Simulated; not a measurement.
# SnSeS (P3m1): Born charges and dielectric tensor with PBE

Aim: the Born charges and dielectric tensor of SnSeS with PBE.

Program: an electronic-structure code. These are calculated values, not measurements. Logs are shortened: lines on timing, memory, paths and dates and some standing lists are left out, and cuts for length are marked.

### 1 Starting point

It takes space group P3m1 (No. 156, trigonal). Conventional cell: a = 3.760 Å, b = 3.760 Å, c = 6.364 Å, α = 90.00°, β = 90.00°, γ = 120.00°. Sn (site symmetry 3m) has 3 S at 2.61 Å and 3 Se at 2.69 Å as nearest neighbours. Se (site symmetry 3m) is surrounded by 3 Sn at 2.69 Å. S (site symmetry 3m) has 3 Sn at 2.61 Å as nearest neighbours.

The cell comes from a database or a generator and needn't be the stable form of this composition.

### 2 Born charges and dielectric tensor, PBE

input.yaml reads:

```yaml
crystal:
  lattice:
    - [3.76020271, 0.0, 0.0]
    - [-1.880101355, 3.2564310702, 0.0]
    - [0.0, 0.0, 6.36402501]
  atoms:
    - { symbol: Sn, position: [0.3333333333, 0.6666666667, 0.00764606] }
    - { symbol: Se, position: [0.0, 0.0, 0.7577104] }
    - { symbol: S, position: [0.6666666667, 0.3333333333, 0.23464454] }
hamiltonian:
  xc: pbe
  pseudopotentials: { kind: paw }
kpoints:
  mp_grid: { grid: [8, 8, 4] }
scf:
  occupations: { method: fixed }
output:
  eigenvalues: true
dielectric:
  method: response
```

Potentials or basis: built-in PAW.

The run is started by

```bash
dft run input.yaml --threads 2 --pin off --max-ram 5632MiB --backend cpu --events-out ev --progress --plain --runs-dir out
```

The log of the run:

```text
Warning: RAYON_NUM_THREADS=2 ignored (pool sized by the plan → 2); use --threads N
Engine: dft, x86_64-unknown-linux-gnu
Pseudopotentials: kind: paw
Pseudopotential: Sn, paw, valence charge 14, recommended cutoff 420 eV (normal), Sn.paw
Pseudopotential: Se, paw, valence charge 16, recommended cutoff 420 eV (normal), Se.paw
Pseudopotential: S, paw, valence charge 6, recommended cutoff 420 eV (normal), S.paw
Functional definition: PBE
  parameter kappa = 0.804
  parameter beta = 0.06672455060314922
  exchange = pbe_x(kappa = kappa, mu = beta*pi^2/3)
  correlation = pbe_c(beta = beta)
Crystal: 3 atoms, lattice volume = 77.926 Å³
Basis set: ecut = 420 eV, 1533 PW (Γ), exchange–correlation on 54×54×90 points (8 copies of the dense FFT grid, shifted against one another)
Bands: 22, of which v1, the nominal top of the filled ones, is band 18 counted from 1 (17 counted from 0)
Symmetry: 6 space group operations
k-points: 78 of 256 (irreducible under 2 space group operations, time reversal used)
Non-local potential: Sn, projectors of the file, l = 0: 2, l = 1: 2, l = 2: 2, l = 3: 2
Non-local potential: Se, projectors of the file, l = 0: 2, l = 1: 2, l = 2: 3, l = 3: 1
Non-local potential: S, projectors of the file, l = 0: 2, l = 1: 2, l = 2: 2
PAW form: soft (Blöchl's): semilocal exchange-correlation on the pseudo side does not see the compensation charge
PAW one-centre angular grid: Sn, 590 points (default); XC on 64 Gauss nodes
PAW one-centre angular grid: Se, 590 points (default); XC on 64 Gauss nodes
PAW one-centre angular grid: S, 110 points (default); XC on 64 Gauss nodes
Initial density: superposition of atomic densities (neutral atoms: chi_scale 0, normalization atom), corrected by the library's trained network
Initial wavefunctions: pseudopotential atomic-orbital guess
Functional: x = pbe(κ = 0.804, μ = 0.2195149727645171), c = pbe(β = 0.06672455060314922)
SCF iter   1: F=—  HF=-12396.380245 eV  |F-HF|=—  |Δ(HF+E_count)|=         —  Δρ=1.57e-3  dr2=4.32e-3  ethr=1.77e-3  ⟨swp⟩=5.0  Hψ=7006  notcnv=0  defer=148
preconditioner: auto → Resta (q_TF=auto, 2.399 Å⁻¹)  ε∞=2.9  [insulator: Δε(μ)=1.027 eV  Ē_g=15.756 eV  n_scr=22 (ndim 8)  ℏωp=21.4 eV  f_vac=0.101  ε∞_Penn≈2.9]
SCF iter   2: F=—  HF=-12396.378707 eV  |F-HF|=—  |Δ(HF+E_count)|=   1.54e-3  Δρ=6.85e-4  dr2=2.23e-4  ethr=1.20e-5  ⟨swp⟩=3.1  Hψ=3689  notcnv=0  defer=156
SCF iter   3: F=—  HF=-12396.378786 eV  |F-HF|=—  |Δ(HF+E_count)|=   7.87e-5  Δρ=3.74e-4  dr2=6.27e-5  ethr=6.19e-7  ⟨swp⟩=2.0  Hψ=3265  notcnv=0  defer=156
SCF iter   4: F=—  HF=-12396.378850 eV  |F-HF|=—  |Δ(HF+E_count)|=   6.38e-5  Δρ=9.76e-5  dr2=4.69e-6  ethr=1.74e-7  ⟨swp⟩=2.0  Hψ=2271  notcnv=0  defer=120
SCF iter   5: F=—  HF=-12396.378855 eV  |F-HF|=—  |Δ(HF+E_count)|=   5.35e-6  Δρ=1.79e-5  dr2=3.18e-7  ethr=1.30e-8  ⟨swp⟩=2.0  Hψ=2350  notcnv=0
SCF iter   6: F=—  HF=-12396.378855 eV  |F-HF|=—  |Δ(HF+E_count)|=   4.32e-8  Δρ=7.04e-6  dr2=5.10e-8  ethr=8.84e-10  ⟨swp⟩=2.0  Hψ=2220  notcnv=0
SCF iter   7: F=—  HF=-12396.378855 eV  |F-HF|=—  |Δ(HF+E_count)|=   8.36e-8  Δρ=1.84e-6  dr2=4.60e-9  ethr=1.42e-10  ⟨swp⟩=2.0  Hψ=2289  notcnv=0
SCF iter   8: F=—  HF=-12396.378855 eV  |F-HF|=—  |Δ(HF+E_count)|=   2.88e-9  Δρ=5.92e-7  dr2=4.50e-10  ethr=1.28e-11  ⟨swp⟩=2.0  Hψ=3120  notcnv=0
SCF iter   9: F=-12396.378855 eV  HF=-12396.378855 eV  |F-HF|=2.91e-11  |Δ(HF+E_count)|=  3.64e-10  Δρ=1.72e-7  dr2=2.64e-11  ethr=1.00e-12  ⟨swp⟩=4.6  Hψ=6635  notcnv=0
SCF 1 converged in 9 iterations: F = -12396.378855 eV  dr2 = 2.64e-11
NSCF: frozen V_eff on 2 k-points
DFPT response loops at Γ: preconditioner auto → Resta (q_TF=auto, 2.399 Å⁻¹)  ε∞=7.8 (no band partly filled); β = 1.00, the filter's whole step (`scf.mixing.beta` (0.50) is not read by the response loops at its default; to damp them type it under 1.00, their step now; it binds the ground state too); Broyden in place of MSR1
── the response to a field inside a basis, on 10×10×6 k-points: an SCF that follows is theirs, and a resumed run solves both again ──
Bands: 19, of which v1, the nominal top of the filled ones, is band 18 counted from 1 (17 counted from 0)
k-points: 165 of 600 (irreducible under 2 space group operations, time reversal used)
Initial density: handed on by an earlier stage of this run
Initial wavefunctions: pseudopotential atomic-orbital guess (no wavefunctions were taken with the density)
Eigensolver: Dense (165 Hₖ)
SCF iter   1: F=—  HF=-12396.373819 eV  |F-HF|=—  |Δ(HF+E_count)|=         —  Δρ=1.02e-4  dr2=3.81e-6  ethr=1.00e-1
preconditioner: auto → Resta (q_TF=auto, 2.399 Å⁻¹)  ε∞=3.7  [insulator: Δε(μ)=1.000 eV  Ē_g=13.140 eV  n_scr=22 (ndim 8)  ℏωp=21.4 eV  f_vac=0.102  ε∞_Penn≈3.7]
SCF iter   2: F=—  HF=-12396.373822 eV  |F-HF|=—  |Δ(HF+E_count)|=   2.74e-6  Δρ=5.35e-5  dr2=7.97e-7  ethr=1.06e-8
SCF iter   3: F=—  HF=-12396.373824 eV  |F-HF|=—  |Δ(HF+E_count)|=   1.30e-6  Δρ=1.98e-5  dr2=1.52e-7  ethr=2.21e-9
SCF iter   4: F=-12396.373824 eV  HF=-12396.373824 eV  |F-HF|=5.34e-9  |Δ(HF+E_count)|=   1.72e-7  Δρ=2.79e-6  dr2=6.75e-9  ethr=4.23e-10
SCF 1 converged in 4 iterations: F = -12396.373824 eV  dr2 = 6.75e-9
DFPT response loops at Γ: preconditioner auto → Resta (q_TF=auto, 2.399 Å⁻¹)  ε∞=7.7 (no band partly filled); β = 1.00, the filter's whole step (`scf.mixing.beta` (0.50) is not read by the response loops at its default; to damp them type it under 1.00, their step now; it binds the ground state too); Broyden in place of MSR1
SCF converged after 9 iterations
Free energy (F): -12396.378855 eV
Harris-Foulkes:  -12396.378855 eV  (|F-HF|=2.91e-11)
Internal energy: -12396.378855 eV  (E = F + TS)
E sigma→0 (E₀):  -12396.378855 eV
Fermi energy:    6.434760 eV
--- Per-component energies (eV) ---
  E_band       = -524.716899
  E_kinetic    = 412.378483
  E_local      = -4404.453664  (includes V_loc(G=0)·N_el)
  E_nonlocal   = -597.840088
  E_hartree    = 2247.374679
  E_xc         = -582.068604
  E_vxc        = -279.751327  (∫ρ·V_xc dr)
  E_paw        = -6653.426162  (= ΣΔE_a)
  E_vpaw       = -149.798987  (= ΣTr[D̂ρ^β])
  E_aug_tail   = -0.000601  (compensation charges beyond the density's cutoff)
  E_ewald      = -2818.342898
  E_smearing   = -0.000000  (= −TS)
  E_closure    = 0.000000  (closes the sum)
  Σ components = -12396.378855   (vs F -12396.378855, Δ=0.00e0)
--- Band table (eV; the first three rows and the last of 78) ---
  k-point 0: bands = ["-40.1094", "-40.1094", "-40.0863", "-40.0863", "-40.0771", "-14.6818", "-14.6818", "-14.6468", "-14.6285", "-14.6285", "-7.2402", "-5.5399", "0.7659", "5.5010", "5.5010", "6.1183", "6.3905", "6.3905", "7.7949", "9.7475", "11.3437", "11.3437"]
  k-point 1: bands = ["-40.1094", "-40.1094", "-40.0863", "-40.0863", "-40.0771", "-14.6818", "-14.6818", "-14.6468", "-14.6285", "-14.6285", "-7.1955", "-5.6355", "1.0482", "5.3260", "5.4937", "5.4937", "6.4126", "6.4126", "8.3944", "9.7618", "11.2671", "11.2671"]
  k-point 2: bands = ["-40.1094", "-40.1094", "-40.0863", "-40.0863", "-40.0771", "-14.6818", "-14.6818", "-14.6467", "-14.6285", "-14.6285", "-7.1460", "-5.7340", "1.3869", "4.6772", "5.4866", "5.4866", "6.4348", "6.4348", "8.7964", "9.7706", "11.1933", "11.1933"]
  k-point 77: bands = ["-40.1092", "-40.1088", "-40.0865", "-40.0864", "-40.0767", "-14.7179", "-14.6775", "-14.6397", "-14.6249", "-14.6041", "-5.5977", "-4.9887", "-0.4034", "2.3276", "2.9364", "3.7865", "5.5911", "5.9472", "8.7720", "11.2493", "12.0767", "12.7799"]
--- Dielectric response (ions clamped): 3 representative field directions + reference, inside a basis on a mesh of 600 k-points (Σ response iterations 18) ---
  ε∞ (high-frequency dielectric tensor):
        9.332465     0.000000     0.000000
        0.000000     9.332465    -0.000000
        0.000000    -0.000000     5.576481
  Born effective charges Z* (e; rows j = field, columns β = displacement):
    site 0:
         4.97230    0.00000    0.00000
         0.00000    4.97230    0.00000
        -0.00000    0.00000    1.52638
    site 1:
        -2.47193    0.00000    0.00000
        -0.00000   -2.47193   -0.00000
        -0.00000   -0.00000   -0.63805
    site 2:
        -2.50038    0.00000    0.00000
         0.00000   -2.50038   -0.00000
         0.00000   -0.00000   -0.88834
  Z* charge neutrality: 6.774e-3 e pre-enforcement
  solved inside a basis spanned on kpoints, on 10×10×6 k-points, its susceptibility summed on 14×14×8: ε∞ is read to err by 4.9e-2, Z* by 4.9e-2 e (field_mesh: kpoints solves on kpoints); Z* is corrected for what the basis lacks
```

It took 98 s on 2 threads of AMD EPYC 7R43 (Zen 3), shared host; peak memory 1.2 GiB.

What came out:

| Item | Value |
| --- | --- |
| Free energy | -12396.3789 eV |
| Band gap on the k mesh | 1.00 eV, indirect (least direct gap 1.40 eV) |
| Electronic dielectric tensor (diagonal) | 9.33, 9.33, 5.58 |
| Born charges (mean of the diagonal) | Sn +3.82; Se -1.86; S -1.96 e |

Electronic dielectric tensor:
```
9.33 0.00 0.00
0.00 9.33 0.00
0.00 0.00 5.58
```

Born effective charge tensors (e):
atom 1, Sn
```
4.97 0.00 0.00
0.00 4.97 0.00
0.00 0.00 1.53
```
atom 2, Se
```
-2.47  0.00  0.00
 0.00 -2.47  0.00
 0.00  0.00 -0.64
```
atom 3, S
```
-2.50  0.00  0.00
 0.00 -2.50  0.00
 0.00  0.00 -0.89
```

Caveat: spin-orbit coupling is left out, which moves the levels of the heavy elements. A k mesh can miss the band edges.
